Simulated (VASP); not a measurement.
# MoSe2 (P6_3/mmc) in VASP: single point with LDA

Aim: the single point of MoSe2 with LDA.

Program: VASP 6.6.1. These are calculated values, not measurements. Logs are shortened: lines on timing, memory, paths and dates and some standing lists are left out, and cuts for length are marked.

**1. The cell of the first run**

The structure is hexagonal, space group P6_3/mmc (No. 194). The conventional cell has a = 3.288 Å, b = 3.288 Å, c = 12.900 Å, α = 90.00°, β = 90.00°, γ = 120.00°. Mo (site symmetry -6m2) has 6 Se at 2.51 Å and 6 Mo at 3.29 Å within 3.3 Å. Se (site symmetry 3m) has 3 Mo at 2.51 Å and 7 Se at 3.29 Å within 3.3 Å.

**2. Single point, LDA**

The input, INCAR:

```
SYSTEM = MoSe2
PREC = Accurate
ENCUT = 500
EDIFF = 1E-6
ISMEAR = 0
SIGMA = 0.01
LREAL = .FALSE.
LASPH = .TRUE.
NELM = 120
ALGO = Normal
ISIF = 2
LWAVE = .FALSE.
LCHARG = .FALSE.
GGA = CA
NBANDS = 35
GGA_COMPAT = .FALSE.
LUSENCCL = .FALSE.
```

The input, KPOINTS:

```
Automatic mesh
0
G
  6 6 2
  0 0 0
```

The input, POSCAR:

```
MoSe2
1.0
    3.2880000000      0.0000000000      0.0000000000
   -1.6440000000      2.8474915276      0.0000000000
    0.0000000000      0.0000000000     12.9000000000
Mo Se
2 4
Direct
    0.3333333333      0.6666666667      0.2500000000
    0.6666666667      0.3333333333      0.7500000000
    0.3333333333      0.6666666667      0.6224950393
    0.6666666667      0.3333333333      0.1224950393
    0.3333333333      0.6666666667      0.8775049607
    0.6666666667      0.3333333333      0.3775049607
```

Potentials or basis: VASP PAW LDA potentials, release 64 (Mo_sv, Se).

Launch:

```
cat potpaw_LDA.64/Mo_sv/POTCAR potpaw_LDA.64/Se/POTCAR > POTCAR
mpirun -np 1 vasp_std > vasp.out
```

OUTCAR:

```text
SYSTEM = MoSe2
   PREC = Accurate
   ENCUT = 500
   EDIFF = 1E-6
   ISMEAR = 0
   LREAL = .FALSE.
   LASPH = .TRUE.
   NELM = 120
   ISIF = 2
   GGA = CA

 ion  position               nearest neighbor table
   1  0.333  0.667  0.250-   4 2.51   6 2.51   4 2.51   6 2.51   4 2.51   6 2.51
   2  0.667  0.333  0.750-   3 2.51   5 2.51   3 2.51   5 2.51   3 2.51   5 2.51
   3  0.333  0.667  0.622-   2 2.51   2 2.51   2 2.51
   4  0.667  0.333  0.122-   1 2.51   1 2.51   1 2.51
   5  0.333  0.667  0.878-   2 2.51   2 2.51   2 2.51
   6  0.667  0.333  0.378-   1 2.51   1 2.51   1 2.51

  LATTYP: Found a hexagonal cell.
 ALAT       =     3.2880000000
 C/A-ratio  =     3.9233576642

  Lattice vectors:

 A1 = (   3.2880000000,   0.0000000000,   0.0000000000)
 A2 = (  -1.6440000000,   2.8474915276,   0.0000000000)
 A3 = (   0.0000000000,   0.0000000000,  12.9000000000)

Analysis of symmetry for initial positions (statically):
=====================================================================
 Subroutine PRICEL returns:
 Original cell was already a primitive cell.

 Routine SETGRP: Setting up the symmetry group for a
 hexagonal supercell.

 Subroutine GETGRP returns: Found 24 space group operations
 (whereof 12 operations were pure point group operations)
 out of a pool of 24 trial point group operations.

The static configuration has the point symmetry D_3d.
 The point group associated with its full space group is D_6h.

Analysis of symmetry for dynamics (positions and initial velocities):
=====================================================================
 Subroutine PRICEL returns:
 Original cell was already a primitive cell.

 Routine SETGRP: Setting up the symmetry group for a
 hexagonal supercell.

 Subroutine GETGRP returns: Found 24 space group operations
 (whereof 12 operations were pure point group operations)
 out of a pool of 24 trial point group operations.

The dynamic configuration has the point symmetry D_3d.
 The point group associated with its full space group is D_6h.

 Subroutine INISYM returns: Found 24 space group operations
 (whereof 12 operations are pure point group operations),
 and found     1 'primitive' translations

----------------------------------------------------------------------------------------

                                     Primitive cell

  volume of cell :     120.7769

  direct lattice vectors                    reciprocal lattice vectors
     3.288000000  0.000000000  0.000000000     0.304136253  0.175593148 -0.000000000
    -1.644000000  2.847491528  0.000000000     0.000000000  0.351186295  0.000000000
     0.000000000  0.000000000 12.900000000     0.000000000 -0.000000000  0.077519380

  length of vectors
     3.288000000  3.288000000 12.900000000     0.351186295  0.351186295  0.077519380

  position of ions in fractional coordinates (direct lattice)
     0.333333333  0.666666667  0.250000000
     0.666666667  0.333333333  0.750000000
     0.333333333  0.666666667  0.622495039
     0.666666667  0.333333333  0.122495039
     0.333333333  0.666666667  0.877504961
     0.666666667  0.333333333  0.377504961

  ion indices of the primitive-cell ions
   primitive index   ion index
                 1           1
                 2           2
                 3           3
                 4           4
                 5           5
                 6           6

----------------------------------------------------------------------------------------

 KPOINTS: Automatic mesh

Automatic generation of k-mesh.
 Grid dimensions read from file:
 generate k-points for:    6    6    2

 Generating k-lattice:

  Cartesian coordinates                     Fractional coordinates (reciprocal lattice)
     0.050689376  0.029265525 -0.000000000     0.166666667 -0.000000000  0.000000000
     0.000000000  0.058531049  0.000000000     0.000000000  0.166666667  0.000000000
     0.000000000 -0.000000000  0.038759690     0.000000000  0.000000000  0.500000000

  Length of vectors
     0.058531049  0.058531049  0.038759690

  Shift w.r.t. Gamma in fractional coordinates (k-lattice)
     0.000000000  0.000000000  0.000000000

 Subroutine IBZKPT returns following result:
 ===========================================

 Found     14 irreducible k-points:

 Following reciprocal coordinates:
            Coordinates               Weight
  0.000000  0.000000  0.000000      1.000000
  0.166667  0.000000  0.000000      6.000000
  0.333333  0.000000  0.000000      6.000000
  0.500000  0.000000  0.000000      3.000000
  0.166667  0.166667  0.000000      6.000000
  0.333333  0.166667  0.000000     12.000000
  0.333333  0.333333  0.000000      2.000000
  0.000000  0.000000  0.500000      1.000000
  0.166667  0.000000  0.500000      6.000000
  0.333333  0.000000  0.500000      6.000000
  0.500000  0.000000  0.500000      3.000000
  0.166667  0.166667  0.500000      6.000000
  0.333333  0.166667  0.500000     12.000000
  0.333333  0.333333  0.500000      2.000000
   k-points           NKPTS =     14   k-points in BZ     NKDIM =     14   number of bands    NBANDS=     35
   number of dos      NEDOS =    301   number of ions     NIONS =      6
   total plane-waves  NPLWV =  55296
   dimension x,y,z NGX =    24 NGY =   24 NGZ =   96
   dimension x,y,z NGXF=    48 NGYF=   48 NGZF=  192
   ions per type =               2   4
   NGX,Y,Z   is equivalent  to a cutoff of  12.13, 12.13, 12.37 a.u.
   NGXF,Y,Z  is equivalent  to a cutoff of  24.27, 24.27, 24.74 a.u.
 SYSTEM =  MoSe2
   PREC   = accura    normal or accurate (medium, high low for compatibility)
   ISTART =      0    job   : 0-new  1-cont  2-samecut
   ICHARG =      2    charge: 1-file 2-atom 10-const
   ISPIN  =      1    spin polarized calculation?
   LNONCOLLINEAR =      F non collinear calculations
   LSORBIT =      F    spin-orbit coupling
   LASPH  =      T    aspherical Exc in radial PAW
   ENCUT  =  500.0 eV  36.75 Ry    6.06 a.u.   5.99  5.99 23.52*2*pi/ulx,y,z
   NELM   =    120;   NELMIN=  2; NELMDL= -5     # of ELM steps
   EDIFF  = 0.1E-05   stopping-criterion for ELM
   LREAL  =      F    real-space projection
   EDIFFG = 0.1E-04   stopping-criterion for IOM
   NSW    =      0    number of steps for IOM
   IBRION =     -1    ionic relax: 0-MD 1-quasi-New 2-CG
   NFREE  =      0    steps in history (QN), initial steepest desc. (CG)
   ISIF   =      2    stress and relaxation
   ISYM   =      2    0-nonsym 1-usesym 2-fastsym
   POTIM  = 0.5000    time-step for ionic-motion
   TEBEG  =    0.0;   TEEND  =   0.0 temperature during run
   PSTRESS=    0.0 pullay stress
   NELECT =      52.0000    total number of electrons
   NUPDOWN=      -1.0000    fix difference up-down
   EMIN   =  10.00;   EMAX   =-10.00  energy-range for DOS
   EFERMI =   0.00;   METHOD = LEGACY
   ISMEAR =     0;   SIGMA  =   0.01  broadening in eV -4-tet -1-fermi 0-gaus
   EFERMI_NEDOS =   21; number of points for ismear=-14 and -15
   IALGO  =     38    algorithm
   IMIX   =      4    mixing-type and parameters
     AMIX     =   0.40;   BMIX     =  1.00
     AMIX_MAG =   1.60;   BMIX_MAG =  1.00
  volume/ion in A,a.u.               =      20.13       135.84
  Fermi-wavevector in a.u.,A,eV,Ry     =   1.236179  2.336039 20.791580  1.528138
  Thomas-Fermi vector in A             =   2.370798
   LORBIT       =      0    0 simple, 1 ext, 2 COOP (PROOUT), +10 PAW based schemes
   GGA     = CA    functional components
   LHFCALC =     F    Hartree Fock is set to
   AEXX    =    0.0000 exact exchange contribution
   IVDW    =     0    specifies the selected vdW correction
   LEPSILON=     F    determine dielectric tensor
   LRPA    =     F    only Hartree local field effects (RPA)
 non-spin polarized calculation
 Gauss-broadening in eV      SIGMA  =   0.01
  energy-cutoff  :      500.00
  volume of cell :      120.78
 maximum number of plane-waves:      3114
 NGX is ok and might be reduce to    24
   NGX = 11   NGY = 11   NGZ = 47

 number of electron      52.0000007 magnetization

 Free energy of the ion-electron system (eV)
  ---------------------------------------------------
  ext. energy  EPLUGINS =         0.00000000
  ---------------------------------------------------
  free energy    TOTEN  =       -45.24361216 eV

  energy without entropy =      -45.24361216  energy(sigma->0) =      -45.24361216

 E-fermi :   6.6046     XC(G=0): -10.9403

 val. band max:        6.5050691996   @ k =   0.0000   0.0000   0.0000
 cond. band min:       7.3082413403   @ k =   0.1667   0.1667   0.0000
 fundamental gap:      0.8031721407
 Fermi energy:         6.6046428534

 k-point     1 :       0.0000    0.0000    0.0000
  band No.  band energies     occupation
      1     -54.3824      2.00000
      2     -54.3824      2.00000
      3     -28.7525      2.00000
      4     -28.7524      2.00000
      5     -28.5518      2.00000
      6     -28.5518      2.00000
[... 27 lines left out ...]
     34       9.3555      0.00000
     35      11.6282      0.00000

 k-point     2 :       0.1667    0.0000    0.0000
  band No.  band energies     occupation
      1     -54.3760      2.00000
      2     -54.3760      2.00000
      3     -28.7376      2.00000
      4     -28.7375      2.00000
      5     -28.6222      2.00000
      6     -28.6222      2.00000
[... 27 lines left out ...]
     34       9.5641      0.00000
     35      13.1036      0.00000

 k-point     3 :       0.3333    0.0000    0.0000
  band No.  band energies     occupation
      1     -54.3632      2.00000
      2     -54.3631      2.00000
      3     -28.7603      2.00000
      4     -28.7603      2.00000
      5     -28.7077      2.00000
      6     -28.7076      2.00000
[... 27 lines left out ...]
     34      10.2528      0.00000
     35      12.6528      0.00000
[... 343 lines left out ...]
 k-point    13 :       0.3333    0.1667    0.5000
  band No.  band energies     occupation
      1     -54.3567      2.00000
      2     -54.3567      2.00000
      3     -28.7937      2.00000
      4     -28.7937      2.00000
      5     -28.6927      2.00000
      6     -28.6927      2.00000
[... 27 lines left out ...]
     34      10.1668      0.00000
     35      12.6397      0.00000

 k-point    14 :       0.3333    0.3333    0.5000
  band No.  band energies     occupation
      1     -54.3535      2.00000
      2     -54.3535      2.00000
      3     -28.7615      2.00000
      4     -28.7615      2.00000
      5     -28.7262      2.00000
      6     -28.7262      2.00000
[... 27 lines left out ...]
     34      10.4030      0.00000
     35      12.6999      0.00000

------------------------ aborting loop because EDIFF is reached ----------------------------------------

  FORCE on cell =-STRESS in cart. coord.  units (eV):
  Direction    XX          YY          ZZ          XY          YZ          ZX
  --------------------------------------------------------------------------------------
  -------------------------------------------------------------------------------------
  Total       -1.8207866     -1.8207866     -0.1180854      0.0000000      0.0000000      0.0000000
  in kB      -24.1538111    -24.1538111     -1.5664732      0.0000000      0.0000000      0.0000000
  external PRESSURE =     -16.6246985 kB  Pullay stress =       0.0000000 kB

 VOLUME and BASIS-vectors are now :
 -----------------------------------------------------------------------------
  energy-cutoff  :      500.00
  volume of cell :      120.78
      direct lattice vectors                 reciprocal lattice vectors
     3.288000000  0.000000000  0.000000000     0.304136253  0.175593148 -0.000000000
    -1.644000000  2.847491528  0.000000000     0.000000000  0.351186295  0.000000000
     0.000000000  0.000000000 12.900000000     0.000000000 -0.000000000  0.077519380

 POSITION                                       TOTAL-FORCE (eV/Angst)
 -----------------------------------------------------------------------------------
     -0.00000      1.89833      3.22500        -0.000000      0.000000      0.000000
      1.64400      0.94916      9.67500        -0.000000      0.000000      0.000000
     -0.00000      1.89833      8.03019        -0.000000     -0.000000     -0.078604
      1.64400      0.94916      1.58019         0.000000      0.000000     -0.078604
     -0.00000      1.89833     11.31981        -0.000000      0.000000      0.078604
      1.64400      0.94916      4.86981         0.000000     -0.000000      0.078604
 -----------------------------------------------------------------------------------
    total drift:                               -0.000000      0.000000     -0.000000

  FREE ENERGIE OF THE ION-ELECTRON SYSTEM (eV)
  ---------------------------------------------------
  free  energy   TOTEN  =       -45.2436121623 eV

  energy  without entropy=      -45.2436121623  energy(sigma->0) =      -45.24361216
```

It took 57 s on 1 × NVIDIA H100 80GB with 1 thread of AMD EPYC 7R13 (Zen 3), shared host; peak memory 1.2 GiB.

What came out:

```
Free energy            : -45.2436 eV
Pressure               : -1.7 GPa
Largest force          : 0.079 eV/Å
Band gap on the k mesh : 0.80 eV (least direct gap 1.41 eV)
```

Forces on the atoms (eV/Å):
```
Mo   0.000  0.000  0.000
Mo   0.000  0.000  0.000
Se   0.000  0.000 -0.079
Se   0.000  0.000 -0.079
Se   0.000  0.000  0.079
Se   0.000  0.000  0.079
```
